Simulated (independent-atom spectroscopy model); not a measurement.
# GeMo₃: microprobe k-ratios

Material: GeMo₃, density 9.93 g/cm³ (from a DFT-relaxed cell). Simulated microprobe data: single-scattering Monte Carlo (8000 tracks, Dirac elastic cross sections, Joy-Luo stopping), k-ratios against notional pure-element standards, absorption on the way out, no fluorescence or Coster-Kronig feeding. H to Be give no line.

Beam 20 keV at normal incidence, take-off angle 40°.

```csv
line,mass share (%),k-ratio,k / mass fraction,escaping fraction,mean depth (nm)
Ge Lα,20.1,0.124,0.62,0.36,300
Mo Lα,79.9,0.722,0.90,0.69,280
```

Run: 0.94 s of CPU time on 1 thread of Intel(R) Xeon(R) Processor @ 2.60GHz (shared host), peak memory 0.87 GiB. The time includes the standards where they had not yet been cached.
